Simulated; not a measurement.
**FeGe: structures and pressure**

Theory: DFT PBE, scalar-relativistic, plane waves, PAW. All cells share a 420 eV cutoff and Γ-centred k meshes spaced at most 0.3 Å⁻¹ (0.19 for metals, 2π included).

These are static lattice energies at zero pressure. Larger cells and other orderings weren't all tried, so the list isn't exhaustive. For metals, differences of a few meV/atom aren't resolved.  Against the elements the lowest lies at -0.12 eV/atom.

4 of the 4 relaxed structures, chosen for unlike contacts. Contacts of a pair count up to 1.25 times its shortest distance.

```csv
cell,type or group,contacts,shortest Fe–Ge (Å),V (Å³/atom),gap on mesh (eV),ΔE (meV/atom)
A,caesium chloride,Fe: 6 Fe + 8 Ge; Ge: 8 Fe + 6 Ge,2.51,12.11,0.00,140
B,FeSi (B20),Ge: 6 Ge + 7 Fe; Fe: 7 Ge + 6 Fe,2.37,12.67,0.00,32
C,CoSn (Fe on Co sites),Ge: 10 Ge + 6 Fe; Fe: 6 Ge + 4 Fe,2.48,14.38,0.00,0
D,C2/m,Ge: 5 Ge + 6.5 Fe; Fe: 6.5 Ge + 4 Fe,2.41,13.81,0.00,23
```

With H = E + PV at fixed volumes, which structure takes over first under pressure?

Enthalpies over C in meV/atom, with 1 GPa Å³ = 6.24 meV:

```csv
P (GPa),D,B,A
0,23,32,140
2,16,11,112
6,2,-32,55
```

B (FeSi (B20)) crosses zero first, at 32 / (6.24 × 1.71) = 3 GPa. This holds only while the pressure stays small beside the bulk moduli; compression, and phases that weren't computed, would shift it.

Timing: 9 of the runs behind this took 1.4 s to 12 min of wall time each (median 76 s), on 1 to 4 threads of various Arm Neoverse and Intel Xeon processors (where recorded). Launch command of the longest: `dft run input.yaml --threads 4 --pin off --max-ram 10240MiB --backend cpu --events-out ev --progress --plain --runs-dir out`. Some hosts were shared with other jobs. The program was a development build.
